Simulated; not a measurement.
Theory: DFT PBE, scalar-relativistic, plane waves, PAW. All cells share a 420 eV cutoff and Γ-centred k meshes spaced at most about 0.3 Å⁻¹ (2π included). No spin polarisation.

All energies are static (0 K, no zero-point motion).

Compare these two cells of GeBr4, each relaxed at this level.

A.

```yaml
crystal:
  lattice:
    - [6.97064, 0.00000, 0.00000]
    - [0.00000, 10.85217, 0.00000]
    - [0.00000, 0.00000, 6.57089]
  atoms:
    - { symbol: Ge, position: [0.00000, 0.00000, 0.74914] }
    - { symbol: Ge, position: [0.50000, 0.50000, 0.25086] }
    - { symbol: Br, position: [0.30671, 0.62155, 0.45317] }
    - { symbol: Br, position: [0.69329, 0.37845, 0.45317] }
    - { symbol: Br, position: [0.80671, 0.87845, 0.54683] }
    - { symbol: Br, position: [0.19329, 0.12155, 0.54683] }
    - { symbol: Br, position: [0.18885, 0.87516, 0.95085] }
    - { symbol: Br, position: [0.81115, 0.12484, 0.95085] }
    - { symbol: Br, position: [0.68885, 0.62484, 0.04915] }
    - { symbol: Br, position: [0.31115, 0.37516, 0.04915] }
```

B.

```yaml
crystal:
  lattice:
    - [12.40700, 0.00000, 0.00000]
    - [0.00000, 12.40700, 0.00000]
    - [0.00000, 0.00000, 12.40700]
  atoms:
    - { symbol: Ge, position: [0.13766, 0.13766, 0.13766] }
    - { symbol: Ge, position: [0.36234, 0.86234, 0.63766] }
    - { symbol: Ge, position: [0.63766, 0.36234, 0.86234] }
    - { symbol: Ge, position: [0.86234, 0.63766, 0.36234] }
    - { symbol: Ge, position: [0.86234, 0.86234, 0.86234] }
    - { symbol: Ge, position: [0.63766, 0.13766, 0.36234] }
    - { symbol: Ge, position: [0.36234, 0.63766, 0.13766] }
    - { symbol: Ge, position: [0.13766, 0.36234, 0.63766] }
    - { symbol: Br, position: [0.24488, 0.24488, 0.24488] }
    - { symbol: Br, position: [0.25512, 0.75512, 0.74488] }
    - { symbol: Br, position: [0.74488, 0.25512, 0.75512] }
    - { symbol: Br, position: [0.75512, 0.74488, 0.25512] }
    - { symbol: Br, position: [0.75512, 0.75512, 0.75512] }
    - { symbol: Br, position: [0.74488, 0.24488, 0.25512] }
    - { symbol: Br, position: [0.25512, 0.74488, 0.24488] }
    - { symbol: Br, position: [0.24488, 0.25512, 0.74488] }
    - { symbol: Br, position: [0.03963, 0.02121, 0.24476] }
    - { symbol: Br, position: [0.46037, 0.97879, 0.74476] }
    - { symbol: Br, position: [0.53963, 0.47879, 0.75524] }
    - { symbol: Br, position: [0.96037, 0.52121, 0.25524] }
    - { symbol: Br, position: [0.24476, 0.03963, 0.02121] }
    - { symbol: Br, position: [0.74476, 0.46037, 0.97879] }
    - { symbol: Br, position: [0.75524, 0.53963, 0.47879] }
    - { symbol: Br, position: [0.25524, 0.96037, 0.52121] }
    - { symbol: Br, position: [0.02121, 0.24476, 0.03963] }
    - { symbol: Br, position: [0.97879, 0.74476, 0.46037] }
    - { symbol: Br, position: [0.47879, 0.75524, 0.53963] }
    - { symbol: Br, position: [0.52121, 0.25524, 0.96037] }
    - { symbol: Br, position: [0.96037, 0.97879, 0.75524] }
    - { symbol: Br, position: [0.53963, 0.02121, 0.25524] }
    - { symbol: Br, position: [0.46037, 0.52121, 0.24476] }
    - { symbol: Br, position: [0.03963, 0.47879, 0.74476] }
    - { symbol: Br, position: [0.75524, 0.96037, 0.97879] }
    - { symbol: Br, position: [0.25524, 0.53963, 0.02121] }
    - { symbol: Br, position: [0.24476, 0.46037, 0.52121] }
    - { symbol: Br, position: [0.74476, 0.03963, 0.47879] }
    - { symbol: Br, position: [0.97879, 0.75524, 0.96037] }
    - { symbol: Br, position: [0.02121, 0.25524, 0.53963] }
    - { symbol: Br, position: [0.52121, 0.24476, 0.46037] }
    - { symbol: Br, position: [0.47879, 0.74476, 0.03963] }
```

Question: Which would you expect to be lower, and how large is the difference?

Answer: They are level within the accuracy (under 1 meV/atom apart). A has space group P2_12_12 (No. 18), 49.7 Å³/atom and a gap of 3.06 eV on its mesh; B has space group Pa-3 (No. 205), 47.7 Å³/atom and a gap of 2.97 eV. In A, Ge has 4 Br at 2.31 Å; around Br on its first site lies 1 Ge at 2.31 Å; Br on its second site is surrounded by 1 Ge at 2.31 Å. In B, around Ge lie 4 Br at 2.30–2.31 Å; around Br on a site of symmetry 3 lies 1 Ge at 2.30 Å; around Br on a site of symmetry 1 lies 1 Ge at 2.31 Å. Origin: A, invented; B, reached from a measured cell (COD).

No dispersion correction is applied, so the spacing and binding between layers, chains or molecules are poorly described (P2_12_12, Pa-3), and this can change margins and order among such cells. Kohn–Sham gaps at this level usually fall short of measured ones. Cells relaxed within their symmetry can be saddle points.
